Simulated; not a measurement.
A plane-wave DFT run (scalar-relativistic PAW potentials unless the input names others): input and command.

```yaml
crystal:
  lattice:
    - [0.0, -6.6454903868, -6.014447509]
    - [6.6454903868, 0.0, 6.014447509]
    - [-6.6454903868, 0.0, 6.014447509]
  atoms:
    - { symbol: HFx, position: [0.0, 0.125, 0.625] }
    - { symbol: Hf, position: [0.5, 0.875, 0.875] }
    - { symbol: Hf, position: [0.0, 0.625, 0.125] }
    - { symbol: Hf, position: [0.5, 0.375, 0.375] }
    - { symbol: Hf, position: [0.0, 0.5, 0.5] }
    - { symbol: Hf, position: [0.5, 0.25, 0.75] }
    - { symbol: Hf, position: [0.0, 0.0, 0.0] }
    - { symbol: Hf, position: [0.5, 0.75, 0.25] }
    - { symbol: Sn, position: [0.5, 0.625, 0.625] }
    - { symbol: Si, position: [0.0, 0.375, 0.875] }
    - { symbol: Si, position: [0.5, 0.125, 0.125] }
    - { symbol: Si, position: [0.0, 0.875, 0.375] }
    - { symbol: Si, position: [0.0, 0.25, 0.25] }
    - { symbol: Si, position: [0.5, 0.0, 0.5] }
    - { symbol: Si, position: [0.0, 0.75, 0.75] }
    - { symbol: Si, position: [0.5, 0.5, 0.0] }
    - { symbol: O, position: [0.1841948239, 0.2515632976, 0.2515632976] }
    - { symbol: O, position: [0.6841948239, 0.0015632976, 0.5015632976] }
    - { symbol: O, position: [0.1841948239, 0.7515632976, 0.7515632976] }
    - { symbol: O, position: [0.6841948239, 0.5015632976, 0.0015632976] }
    - { symbol: O, position: [0.5, 0.6265632976, 0.4423684737] }
    - { symbol: O, position: [0.0, 0.3765632976, 0.6923684737] }
    - { symbol: O, position: [0.5, 0.1265632976, 0.9423684737] }
    - { symbol: O, position: [1.0, 0.8765632976, 0.1923684737] }
    - { symbol: O, position: [0.3158051761, 0.3173684737, 0.8173684737] }
    - { symbol: O, position: [0.8158051761, 0.0673684737, 0.0673684737] }
    - { symbol: O, position: [0.3158051761, 0.8173684737, 0.3173684737] }
    - { symbol: O, position: [0.8158051761, 0.5673684737, 0.5673684737] }
    - { symbol: O, position: [0.5, 0.4423684737, 0.6265632976] }
    - { symbol: O, position: [0.0, 0.1923684737, 0.8765632976] }
    - { symbol: O, position: [0.5, 0.9423684737, 0.1265632976] }
    - { symbol: O, position: [0.0, 0.6923684737, 0.3765632976] }
    - { symbol: O, position: [0.3158051761, 0.6234367024, 0.6234367024] }
    - { symbol: O, position: [0.8158051761, 0.3734367024, 0.8734367024] }
    - { symbol: O, position: [0.3158051761, 0.1234367024, 0.1234367024] }
    - { symbol: O, position: [0.8158051761, 0.8734367024, 0.3734367024] }
    - { symbol: O, position: [0.5, 0.6826315263, 0.9984367024] }
    - { symbol: O, position: [0.0, 0.4326315263, 0.2484367024] }
    - { symbol: O, position: [0.5, 0.1826315263, 0.4984367024] }
    - { symbol: O, position: [0.0, 0.9326315263, 0.7484367024] }
    - { symbol: O, position: [0.6841948239, 0.8076315263, 0.8076315263] }
    - { symbol: O, position: [0.1841948239, 0.5576315263, 0.0576315263] }
    - { symbol: O, position: [0.6841948239, 0.3076315263, 0.3076315263] }
    - { symbol: O, position: [0.1841948239, 0.0576315263, 0.5576315263] }
    - { symbol: O, position: [0.0, 0.2484367024, 0.4326315263] }
    - { symbol: O, position: [0.5, 0.9984367024, 0.6826315263] }
    - { symbol: O, position: [0.0, 0.7484367024, 0.9326315263] }
    - { symbol: O, position: [0.5, 0.4984367024, 0.1826315263] }
  host:
    lattice:
      - [-3.3227451934, 3.3227451934, 3.0072237545]
      - [3.3227451934, -3.3227451934, 3.0072237545]
      - [3.3227451934, 3.3227451934, -3.0072237545]
    atoms:
      - { symbol: Hf, position: [0.75, 0.25, 0.5] }
      - { symbol: Hf, position: [0.0, 0.0, 0.0] }
      - { symbol: Si, position: [0.25, 0.75, 0.5] }
      - { symbol: Si, position: [0.5, 0.5, 0.0] }
      - { symbol: O, position: [0.1347369474, 0.3189317713, 0.8158051761] }
      - { symbol: O, position: [0.0689317713, 0.7531265952, 0.6841948239] }
      - { symbol: O, position: [0.5031265952, 0.3189317713, 0.1841948239] }
      - { symbol: O, position: [0.0689317713, 0.3847369474, 0.3158051761] }
      - { symbol: O, position: [0.6152630526, 0.9310682287, 0.6841948239] }
      - { symbol: O, position: [0.6810682287, 0.8652630526, 0.1841948239] }
      - { symbol: O, position: [0.2468734048, 0.9310682287, 0.3158051761] }
      - { symbol: O, position: [0.6810682287, 0.4968734048, 0.8158051761] }
basis:
  ecutwfc: 420
  xc_grid: 2
kpoints:
  mp_grid: { grid: [2, 2, 2], shift: [0.5, 0.5, 0.5] }
hamiltonian:
  xc: pbe
scf:
  occupations: { method: gaussian, width: 0.01 }
  max_iter: 60
output:
  forces: true
  eigenvalues: true
relax:
  adjacent_minimum: "off"
  f_tol: 0.025
  max_steps: 45
```

```bash
dft run input.yaml --threads 4 --pin off --max-ram 10240MiB --backend cpu --events-out ev --progress --plain --runs-dir out
```

Task: Will this input run?

Result: The program refuses it, because of an unknown element (crystal.atoms[0].symbol: "Hf" → "HFx"). With the sound run's settings it is accepted.

Abridged log:
```
Error: YAML parse error: error: line 7 column 17: `HFx` is not an element symbol (H … Og, case-exact)
 --> <input>:7:17
  |
5 |     - [-6.6454903868, 0.0, 6.014447509]
6 |   atoms:
7 |     - { symbol: HFx, position: [0.0, 0.125, 0.625] }
  |                 ^ `HFx` is not an element symbol (H … Og, case-exact)
8 |     - { symbol: Hf, position: [0.5, 0.875, 0.875] }
9 |     - { symbol: Hf, position: [0.0, 0.625, 0.125] }
  |
```